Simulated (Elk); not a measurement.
**Band table of ErSe**

```xyz
2
Lattice="0.0000 2.8374 2.8374 2.8374 0.0000 2.8374 2.8374 2.8374 0.0000" Properties=species:S:1:pos:R:3 pbc="T T T"
Er    0.0000    0.0000    0.0000
Se    2.8374    2.8374    2.8374
```

Atoms are numbered in the order listed.

The cell is the one relaxed in the Materials Project (mp-2491), not relaxed further here; entries there can be hypothetical.

Semilocal functionals without a Hubbard term describe localised f shells poorly; where the shell is localised, the real material differs.

Runs of this kind can end on a higher state of the open shell or of the magnetic order, so this needn't be the ground state of the method.

No spin–orbit coupling, which matters for the heavy atoms here.

Level of theory: DFT, PBE, all-electron APW+lo, Dirac cores, scalar-relativistic bands in Elk 11.2.3 with local patches.

Numerical set-up: a Γ-centred 10×10×10 k mesh, Fermi–Dirac smearing of 0.0544 eV, R·Kmax = 8 on the mean sphere radius, lmax = 10, spin-polarised from start moments Er1 up, ending with a cell moment of 2.24 μB; no run of a second program bears this one out, and levels, gaps and moments can depend on Elk's basis and start.

Path points, in fractions of the reciprocal vectors: Γ (0.000, 0.000, 0.000), X (0.500, 0.000, 0.500), U (0.625, 0.250, 0.625), K (0.375, 0.375, 0.750), L (0.500, 0.500, 0.500), W (0.500, 0.250, 0.750). Levels in eV from the Fermi level, spin up; bands 10 to 29, counted from the lowest band of the run. The gap is zero.

```
# k(1/Å) point b10 b11 b12 b13 b14 b15 b16 b17 b18 b19 b20 b21 b22 b23 b24 b25 b26 b27 b28 b29
0.000 Γ -14.80 -3.11 -3.08 -3.07 -2.71 -1.72 -1.65 -1.63 -1.31 -1.29 -1.24 0.95 0.95 0.95 1.31 1.97 1.97 7.33 14.46 14.46
0.053 - -14.79 -3.12 -3.11 -3.07 -2.71 -1.73 -1.66 -1.62 -1.34 -1.33 -1.26 0.93 0.98 0.99 1.36 1.98 2.04 7.36 14.20 14.21
0.105 - -14.77 -3.23 -3.12 -3.09 -2.71 -1.73 -1.66 -1.63 -1.46 -1.36 -1.29 0.87 1.09 1.10 1.47 1.99 2.29 7.47 13.75 13.75
0.158 - -14.73 -3.41 -3.14 -3.11 -2.71 -1.74 -1.68 -1.64 -1.59 -1.41 -1.34 0.78 1.26 1.27 1.58 2.03 2.70 7.65 13.26 13.27
0.211 - -14.68 -3.65 -3.16 -3.13 -2.71 -1.77 -1.73 -1.65 -1.65 -1.46 -1.38 0.67 1.49 1.49 1.67 2.07 3.23 7.89 12.78 12.78
0.264 - -14.62 -3.92 -3.20 -3.17 -2.71 -1.84 -1.74 -1.68 -1.66 -1.51 -1.42 0.53 1.75 1.76 1.77 2.12 3.84 8.19 12.30 12.30
0.316 - -14.55 -4.19 -3.23 -3.20 -2.71 -1.90 -1.76 -1.72 -1.67 -1.54 -1.45 0.37 1.88 2.05 2.05 2.19 4.49 8.53 11.85 11.85
0.369 - -14.48 -4.45 -3.27 -3.24 -2.70 -1.95 -1.79 -1.76 -1.68 -1.56 -1.47 0.21 2.00 2.26 2.38 2.38 5.16 8.91 11.15 11.42
0.422 - -14.40 -4.69 -3.31 -3.28 -2.70 -1.98 -1.81 -1.79 -1.69 -1.56 -1.49 0.05 2.13 2.34 2.72 2.72 5.84 9.32 10.42 11.02
0.475 - -14.33 -4.90 -3.34 -3.32 -2.70 -2.01 -1.84 -1.83 -1.69 -1.57 -1.49 -0.11 2.27 2.43 3.07 3.07 6.49 9.72 9.76 10.66
0.527 - -14.27 -5.06 -3.38 -3.36 -2.69 -2.04 -1.87 -1.85 -1.70 -1.57 -1.49 -0.27 2.41 2.53 3.42 3.43 7.08 9.08 10.21 10.36
0.580 - -14.21 -5.18 -3.41 -3.39 -2.69 -2.05 -1.90 -1.88 -1.70 -1.56 -1.49 -0.43 2.57 2.62 3.77 3.78 7.46 8.61 10.11 10.11
0.633 - -14.16 -5.25 -3.43 -3.42 -2.68 -2.07 -1.92 -1.90 -1.71 -1.56 -1.49 -0.57 2.72 2.72 4.10 4.10 7.34 8.61 9.93 9.93
0.685 - -14.13 -5.27 -3.46 -3.44 -2.67 -2.08 -1.93 -1.91 -1.71 -1.55 -1.48 -0.70 2.82 2.86 4.40 4.40 6.89 8.86 9.84 9.84
0.738 - -14.10 -5.26 -3.47 -3.46 -2.67 -2.09 -1.95 -1.93 -1.71 -1.55 -1.48 -0.83 2.92 2.97 4.65 4.65 6.43 9.06 9.85 9.85
0.791 - -14.09 -5.22 -3.49 -3.47 -2.66 -2.10 -1.96 -1.94 -1.71 -1.54 -1.47 -0.93 3.01 3.05 4.84 4.85 6.04 9.15 9.96 9.96
0.844 - -14.08 -5.15 -3.50 -3.49 -2.65 -2.10 -1.97 -1.95 -1.72 -1.53 -1.47 -1.03 3.08 3.09 4.98 4.99 5.73 9.13 10.18 10.18
0.896 - -14.08 -5.07 -3.51 -3.49 -2.65 -2.10 -1.98 -1.95 -1.72 -1.53 -1.46 -1.10 3.05 3.17 5.08 5.08 5.54 9.05 10.51 10.51
0.949 - -14.08 -4.99 -3.51 -3.50 -2.64 -2.11 -1.98 -1.96 -1.72 -1.52 -1.46 -1.17 2.97 3.23 5.13 5.14 5.45 8.94 10.92 10.92
1.002 - -14.09 -4.92 -3.52 -3.50 -2.64 -2.11 -1.99 -1.96 -1.72 -1.52 -1.45 -1.21 2.88 3.27 5.16 5.16 5.42 8.82 11.40 11.40
1.054 - -14.09 -4.88 -3.52 -3.51 -2.64 -2.11 -1.99 -1.96 -1.72 -1.51 -1.45 -1.24 2.81 3.30 5.17 5.18 5.42 8.75 11.93 11.93
1.107 X -14.09 -4.86 -3.52 -3.51 -2.64 -2.11 -1.99 -1.96 -1.72 -1.51 -1.45 -1.25 2.78 3.31 5.17 5.18 5.42 8.72 12.30 12.30
1.156 - -14.09 -4.86 -3.54 -3.53 -2.64 -2.11 -1.99 -1.97 -1.73 -1.52 -1.50 -1.16 2.82 3.34 5.16 5.16 5.42 8.70 12.21 12.30
1.205 - -14.07 -4.85 -3.65 -3.55 -2.64 -2.11 -2.00 -1.98 -1.73 -1.57 -1.52 -0.99 2.92 3.43 5.12 5.12 5.41 8.67 11.98 12.28
1.254 - -14.05 -4.84 -3.81 -3.58 -2.64 -2.11 -2.02 -1.99 -1.74 -1.61 -1.53 -0.78 3.09 3.58 5.04 5.06 5.39 8.62 11.67 12.25
1.303 - -14.03 -4.82 -4.01 -3.63 -2.64 -2.11 -2.03 -2.00 -1.74 -1.64 -1.55 -0.56 3.30 3.78 4.94 4.97 5.38 8.56 11.33 12.14
1.352 - -13.99 -4.80 -4.23 -3.68 -2.64 -2.11 -2.05 -2.01 -1.75 -1.65 -1.57 -0.31 3.54 4.02 4.81 4.86 5.39 8.50 10.96 11.95
1.401 - -13.96 -4.77 -4.46 -3.75 -2.64 -2.11 -2.06 -2.03 -1.75 -1.66 -1.58 -0.04 3.76 4.31 4.66 4.72 5.42 8.45 10.57 11.81
1.450 - -13.92 -4.73 -4.69 -3.81 -2.64 -2.11 -2.08 -2.03 -1.76 -1.67 -1.60 0.24 3.94 4.49 4.57 4.63 5.52 8.42 10.18 11.70
1.499 U -13.88 -4.91 -4.69 -3.88 -2.63 -2.11 -2.09 -2.04 -1.76 -1.67 -1.61 0.55 4.04 4.30 4.39 4.99 5.70 8.41 9.79 11.62
1.551 - -13.87 -4.98 -4.67 -3.91 -2.63 -2.11 -2.09 -2.04 -1.76 -1.68 -1.61 0.68 3.98 4.09 4.51 5.07 5.85 8.42 9.67 11.39
1.603 - -13.85 -5.05 -4.63 -3.97 -2.63 -2.11 -2.10 -2.05 -1.76 -1.68 -1.62 0.86 3.70 4.01 4.65 5.07 6.16 8.45 9.55 11.07
1.655 - -13.84 -5.11 -4.59 -4.03 -2.64 -2.11 -2.10 -2.05 -1.75 -1.68 -1.62 1.09 3.36 3.96 4.78 5.04 6.55 8.51 9.44 10.70
1.707 - -13.83 -5.16 -4.54 -4.10 -2.63 -2.11 -2.10 -2.05 -1.75 -1.68 -1.62 1.35 3.01 3.92 4.87 5.00 6.95 8.58 9.34 10.31
1.759 - -13.82 -5.19 -4.49 -4.17 -2.64 -2.11 -2.10 -2.06 -1.75 -1.68 -1.63 1.65 2.66 3.89 4.93 4.99 7.30 8.66 9.29 9.91
1.812 - -13.82 -5.21 -4.45 -4.21 -2.64 -2.11 -2.10 -2.06 -1.75 -1.68 -1.63 1.97 2.31 3.88 4.94 5.00 7.52 8.71 9.33 9.59
1.864 - -13.82 -5.21 -4.45 -4.21 -2.64 -2.11 -2.11 -2.05 -1.72 -1.70 -1.64 1.97 2.31 3.88 4.94 4.99 7.52 8.71 9.33 9.59
1.916 - -13.82 -5.19 -4.49 -4.17 -2.64 -2.12 -2.11 -2.05 -1.72 -1.70 -1.64 1.65 2.66 3.89 4.94 4.97 7.30 8.66 9.29 9.91
1.968 - -13.83 -5.16 -4.54 -4.10 -2.64 -2.12 -2.10 -2.05 -1.72 -1.69 -1.64 1.35 3.01 3.92 4.88 4.99 6.95 8.58 9.34 10.31
2.020 - -13.84 -5.11 -4.59 -4.03 -2.64 -2.12 -2.10 -2.04 -1.72 -1.69 -1.64 1.09 3.36 3.97 4.78 5.03 6.55 8.51 9.43 10.70
2.072 - -13.85 -5.05 -4.63 -3.97 -2.63 -2.12 -2.10 -2.04 -1.72 -1.69 -1.64 0.86 3.70 4.02 4.65 5.06 6.16 8.45 9.55 11.07
2.125 - -13.87 -4.98 -4.67 -3.91 -2.64 -2.14 -2.08 -2.04 -1.72 -1.68 -1.63 0.68 3.98 4.10 4.51 5.06 5.85 8.42 9.67 11.39
2.177 K -13.88 -4.91 -4.69 -3.88 -2.64 -2.14 -2.07 -2.04 -1.72 -1.69 -1.62 0.55 4.04 4.31 4.39 4.99 5.70 8.41 9.79 11.62
2.230 - -13.84 -5.14 -4.64 -3.95 -2.64 -2.14 -2.08 -2.04 -1.72 -1.69 -1.64 0.91 4.05 4.09 4.19 5.40 5.94 8.42 9.39 11.40
2.283 - -13.80 -5.34 -4.58 -4.02 -2.64 -2.13 -2.08 -2.05 -1.72 -1.70 -1.65 1.30 3.86 3.97 4.00 5.85 6.18 8.45 9.06 11.04
2.337 - -13.78 -5.50 -4.51 -4.07 -2.64 -2.13 -2.08 -2.06 -1.72 -1.70 -1.65 1.71 3.63 3.75 3.89 6.29 6.32 8.50 8.89 10.63
2.390 - -13.76 -5.63 -4.43 -4.12 -2.64 -2.13 -2.08 -2.06 -1.72 -1.70 -1.66 2.15 3.39 3.52 3.76 6.21 6.80 8.58 8.90 10.16
2.444 - -13.76 -5.72 -4.35 -4.14 -2.65 -2.13 -2.08 -2.05 -1.72 -1.70 -1.66 2.61 3.16 3.29 3.61 5.95 7.29 8.69 9.03 9.66
2.497 - -13.78 -5.77 -4.26 -4.16 -2.65 -2.12 -2.08 -2.05 -1.71 -1.70 -1.66 2.94 3.06 3.08 3.46 5.59 7.77 8.81 9.17 9.18
2.550 - -13.81 -5.77 -4.16 -4.15 -2.65 -2.11 -2.06 -2.05 -1.71 -1.70 -1.66 2.72 2.84 3.28 3.55 5.19 8.05 8.85 8.96 9.21
2.604 - -13.85 -5.73 -4.13 -4.06 -2.66 -2.10 -2.05 -2.04 -1.71 -1.69 -1.66 2.50 2.62 3.12 3.96 4.82 7.77 9.10 9.11 9.11
2.657 - -13.91 -5.64 -4.09 -3.95 -2.66 -2.09 -2.04 -2.02 -1.71 -1.69 -1.66 2.30 2.41 2.96 4.07 4.73 7.25 8.91 9.28 9.60
2.710 - -13.99 -5.52 -4.03 -3.84 -2.67 -2.08 -2.03 -1.99 -1.70 -1.69 -1.66 2.12 2.21 2.80 3.76 4.97 6.70 8.72 9.43 10.13
2.764 - -14.07 -5.35 -3.95 -3.73 -2.67 -2.05 -2.03 -1.95 -1.70 -1.68 -1.66 1.94 2.02 2.64 3.39 5.14 6.14 8.65 9.55 10.68
2.817 - -14.16 -5.15 -3.86 -3.62 -2.68 -2.04 -1.98 -1.92 -1.70 -1.68 -1.66 1.78 1.84 2.48 3.03 5.10 5.59 8.78 9.59 11.23
2.871 - -14.26 -4.91 -3.76 -3.52 -2.68 -2.01 -1.95 -1.87 -1.69 -1.67 -1.65 1.63 1.68 2.33 2.70 4.86 5.06 9.13 9.48 11.77
2.924 - -14.35 -4.66 -3.66 -3.42 -2.69 -1.97 -1.91 -1.82 -1.68 -1.66 -1.64 1.49 1.53 2.15 2.43 4.48 4.54 9.24 9.64 11.81
2.977 - -14.44 -4.39 -3.55 -3.34 -2.70 -1.93 -1.86 -1.76 -1.68 -1.65 -1.63 1.37 1.40 1.95 2.23 4.03 4.04 8.91 10.25 11.98
3.031 - -14.53 -4.11 -3.44 -3.26 -2.70 -1.87 -1.80 -1.72 -1.67 -1.63 -1.59 1.26 1.28 1.72 2.09 3.55 3.58 8.55 10.91 12.26
3.084 - -14.61 -3.84 -3.34 -3.20 -2.71 -1.81 -1.74 -1.68 -1.65 -1.61 -1.53 1.17 1.18 1.52 1.97 3.07 3.15 8.21 11.60 12.59
3.138 - -14.67 -3.58 -3.25 -3.16 -2.71 -1.75 -1.71 -1.66 -1.61 -1.56 -1.45 1.09 1.10 1.34 1.86 2.64 2.77 7.91 12.30 12.97
3.191 - -14.73 -3.37 -3.18 -3.12 -2.71 -1.73 -1.68 -1.66 -1.53 -1.47 -1.38 1.03 1.03 1.19 1.72 2.29 2.44 7.66 12.99 13.38
3.244 - -14.77 -3.21 -3.14 -3.10 -2.71 -1.72 -1.66 -1.65 -1.42 -1.39 -1.32 0.98 0.99 1.07 1.53 2.09 2.19 7.48 13.63 13.81
3.298 - -14.79 -3.12 -3.11 -3.08 -2.71 -1.72 -1.65 -1.64 -1.34 -1.31 -1.27 0.95 0.96 0.98 1.37 2.00 2.02 7.37 14.18 14.22
3.351 Γ -14.80 -3.11 -3.08 -3.07 -2.71 -1.72 -1.65 -1.63 -1.31 -1.29 -1.24 0.95 0.95 0.95 1.31 1.97 1.97 7.33 14.46 14.46
3.402 - -14.79 -3.11 -3.11 -3.08 -2.71 -1.72 -1.65 -1.64 -1.32 -1.32 -1.29 0.96 0.96 0.97 1.37 2.00 2.01 7.36 14.17 14.35
3.452 - -14.77 -3.19 -3.13 -3.11 -2.71 -1.72 -1.65 -1.64 -1.41 -1.37 -1.34 0.99 1.01 1.02 1.54 2.11 2.11 7.46 13.65 14.09
3.502 - -14.74 -3.32 -3.17 -3.15 -2.71 -1.73 -1.66 -1.65 -1.52 -1.44 -1.41 1.01 1.09 1.09 1.80 2.28 2.28 7.63 13.07 13.74
3.553 - -14.69 -3.51 -3.22 -3.20 -2.71 -1.74 -1.69 -1.66 -1.62 -1.51 -1.49 1.03 1.19 1.19 2.14 2.50 2.51 7.85 12.49 13.33
3.603 - -14.63 -3.74 -3.28 -3.26 -2.71 -1.76 -1.73 -1.69 -1.66 -1.58 -1.56 1.05 1.31 1.31 2.51 2.77 2.78 8.12 11.92 12.89
3.654 - -14.55 -4.00 -3.36 -3.34 -2.70 -1.82 -1.78 -1.75 -1.66 -1.63 -1.60 1.09 1.45 1.46 2.91 3.08 3.09 8.43 11.39 12.42
3.704 - -14.47 -4.28 -3.44 -3.43 -2.70 -1.88 -1.83 -1.80 -1.69 -1.65 -1.62 1.13 1.61 1.62 3.31 3.42 3.43 8.72 10.94 11.94
3.755 - -14.38 -4.57 -3.54 -3.53 -2.70 -1.93 -1.89 -1.85 -1.70 -1.66 -1.64 1.19 1.79 1.79 3.71 3.79 3.80 8.93 10.66 11.45
3.805 - -14.28 -4.85 -3.63 -3.63 -2.69 -1.97 -1.94 -1.89 -1.72 -1.66 -1.65 1.26 1.99 1.99 4.09 4.17 4.18 8.94 10.67 10.95
3.856 - -14.18 -5.12 -3.73 -3.72 -2.69 -2.00 -1.98 -1.93 -1.73 -1.67 -1.65 1.36 2.20 2.20 4.43 4.56 4.57 8.78 10.46 10.46
3.906 - -14.08 -5.38 -3.83 -3.82 -2.68 -2.03 -2.01 -1.96 -1.73 -1.67 -1.66 1.47 2.43 2.43 4.69 4.96 4.97 8.58 9.98 9.99
3.957 - -13.98 -5.63 -3.92 -3.91 -2.68 -2.06 -2.03 -1.99 -1.74 -1.68 -1.66 1.60 2.67 2.67 4.85 5.36 5.37 8.48 9.52 9.53
4.007 - -13.89 -5.84 -4.00 -3.99 -2.67 -2.08 -2.05 -2.01 -1.75 -1.68 -1.66 1.75 2.92 2.92 4.87 5.75 5.75 8.50 9.09 9.10
4.058 - -13.80 -6.04 -4.07 -4.07 -2.67 -2.09 -2.07 -2.03 -1.75 -1.69 -1.66 1.92 3.17 3.17 4.77 6.10 6.11 8.65 8.70 8.71
4.108 - -13.73 -6.20 -4.13 -4.13 -2.67 -2.11 -2.08 -2.04 -1.75 -1.69 -1.66 2.11 3.41 3.42 4.58 6.41 6.41 8.38 8.38 8.90
4.158 - -13.67 -6.33 -4.18 -4.17 -2.66 -2.12 -2.09 -2.05 -1.76 -1.70 -1.66 2.30 3.64 3.65 4.34 6.62 6.62 8.16 8.16 9.18
4.209 - -13.62 -6.43 -4.21 -4.21 -2.66 -2.12 -2.09 -2.05 -1.76 -1.70 -1.66 2.49 3.84 3.84 4.11 6.71 6.71 8.06 8.07 9.44
4.259 - -13.59 -6.48 -4.23 -4.23 -2.66 -2.13 -2.10 -2.06 -1.76 -1.70 -1.66 2.65 3.92 3.97 3.97 6.71 6.72 8.06 8.07 9.63
4.310 L -13.58 -6.50 -4.24 -4.24 -2.66 -2.13 -2.10 -2.06 -1.76 -1.70 -1.66 2.72 3.84 4.02 4.02 6.70 6.70 8.07 8.08 9.70
4.362 - -13.58 -6.49 -4.24 -4.24 -2.66 -2.13 -2.10 -2.05 -1.77 -1.69 -1.66 2.70 3.81 4.02 4.05 6.69 6.70 8.08 8.09 9.64
4.414 - -13.59 -6.45 -4.25 -4.23 -2.66 -2.13 -2.10 -2.05 -1.77 -1.69 -1.66 2.66 3.71 4.03 4.14 6.65 6.69 8.09 8.14 9.50
4.466 - -13.61 -6.39 -4.26 -4.22 -2.66 -2.13 -2.10 -2.05 -1.77 -1.69 -1.66 2.60 3.54 4.07 4.27 6.55 6.66 8.12 8.24 9.34
4.519 - -13.63 -6.30 -4.28 -4.20 -2.65 -2.13 -2.10 -2.05 -1.76 -1.69 -1.66 2.54 3.34 4.12 4.44 6.37 6.62 8.18 8.37 9.22
4.571 - -13.65 -6.20 -4.31 -4.18 -2.65 -2.12 -2.10 -2.05 -1.76 -1.68 -1.66 2.46 3.12 4.20 4.63 6.11 6.57 8.28 8.50 9.16
4.623 - -13.68 -6.07 -4.33 -4.16 -2.65 -2.12 -2.10 -2.05 -1.76 -1.68 -1.66 2.40 2.89 4.28 4.81 5.80 6.55 8.42 8.61 9.18
4.675 - -13.71 -5.93 -4.35 -4.15 -2.64 -2.12 -2.10 -2.05 -1.75 -1.68 -1.66 2.33 2.68 4.37 4.95 5.47 6.57 8.59 8.66 9.26
4.727 - -13.74 -5.77 -4.38 -4.15 -2.64 -2.11 -2.11 -2.05 -1.75 -1.67 -1.66 2.27 2.50 4.45 5.03 5.15 6.68 8.69 8.79 9.36
4.780 - -13.77 -5.60 -4.40 -4.15 -2.64 -2.12 -2.11 -2.05 -1.73 -1.69 -1.66 2.23 2.34 4.43 4.93 5.05 6.88 8.70 8.99 9.44
4.832 - -13.79 -5.43 -4.42 -4.17 -2.64 -2.11 -2.11 -2.05 -1.73 -1.69 -1.65 2.19 2.22 4.22 4.91 5.02 7.16 8.71 9.18 9.49
4.884 - -13.82 -5.25 -4.44 -4.21 -2.64 -2.11 -2.11 -2.05 -1.73 -1.69 -1.64 2.14 2.15 3.94 4.96 4.98 7.47 8.72 9.34 9.51
4.936 - -13.83 -5.08 -4.46 -4.27 -2.64 -2.12 -2.10 -2.05 -1.73 -1.70 -1.63 2.10 2.13 3.68 4.90 5.06 7.79 8.72 9.44 9.50
4.988 - -13.85 -4.92 -4.47 -4.34 -2.64 -2.12 -2.10 -2.05 -1.74 -1.69 -1.62 2.09 2.11 3.46 4.85 5.13 8.09 8.73 9.47 9.48
5.041 - -13.86 -4.78 -4.47 -4.42 -2.64 -2.12 -2.10 -2.05 -1.73 -1.70 -1.61 2.09 2.10 3.31 4.82 5.18 8.31 8.74 9.45 9.46
5.093 W -13.86 -4.72 -4.47 -4.47 -2.64 -2.11 -2.09 -2.06 -1.72 -1.71 -1.61 2.10 2.10 3.26 4.80 5.20 8.40 8.74 9.44 9.44
5.143 - -13.87 -4.69 -4.55 -4.39 -2.64 -2.12 -2.09 -2.05 -1.74 -1.70 -1.61 1.69 2.51 3.25 4.81 5.20 7.88 9.22 9.25 9.68
5.193 - -13.88 -4.63 -4.61 -4.30 -2.64 -2.12 -2.09 -2.05 -1.74 -1.70 -1.60 1.29 2.93 3.24 4.82 5.19 7.24 9.03 9.88 9.94
5.244 - -13.90 -4.67 -4.53 -4.20 -2.64 -2.12 -2.09 -2.05 -1.73 -1.70 -1.60 0.90 3.21 3.34 4.82 5.19 6.62 8.87 10.22 10.47
5.294 - -13.93 -4.72 -4.40 -4.09 -2.64 -2.12 -2.08 -2.05 -1.73 -1.70 -1.59 0.52 3.18 3.72 4.79 5.19 6.07 8.75 10.51 11.00
5.344 - -13.96 -4.76 -4.24 -3.98 -2.64 -2.11 -2.07 -2.04 -1.73 -1.69 -1.58 0.17 3.14 4.09 4.66 5.19 5.66 8.66 10.81 11.43
5.395 - -14.00 -4.79 -4.07 -3.87 -2.64 -2.11 -2.05 -2.03 -1.73 -1.69 -1.56 -0.16 3.10 4.38 4.41 5.18 5.46 8.62 11.11 11.77
5.445 - -14.03 -4.82 -3.90 -3.76 -2.64 -2.11 -2.04 -2.01 -1.73 -1.67 -1.54 -0.46 3.05 4.02 4.68 5.18 5.40 8.61 11.42 12.00
5.495 - -14.05 -4.84 -3.74 -3.66 -2.64 -2.11 -2.02 -2.00 -1.72 -1.64 -1.52 -0.74 2.99 3.69 4.90 5.18 5.40 8.63 11.72 12.16
5.546 - -14.07 -4.85 -3.62 -3.58 -2.64 -2.11 -2.00 -1.98 -1.72 -1.60 -1.50 -0.97 2.90 3.46 5.06 5.18 5.41 8.67 11.99 12.24
5.596 - -14.09 -4.86 -3.54 -3.53 -2.64 -2.11 -1.99 -1.97 -1.72 -1.54 -1.47 -1.16 2.82 3.34 5.15 5.17 5.42 8.70 12.21 12.29
5.646 X -14.09 -4.86 -3.52 -3.51 -2.64 -2.11 -1.99 -1.96 -1.72 -1.51 -1.45 -1.25 2.78 3.31 5.17 5.18 5.42 8.72 12.30 12.30
```

The Elk run behind this (2 atoms in its input) took 6.7 min of wall time on one thread (processor not recorded). Command: `OMP_NUM_THREADS=1 elk`.
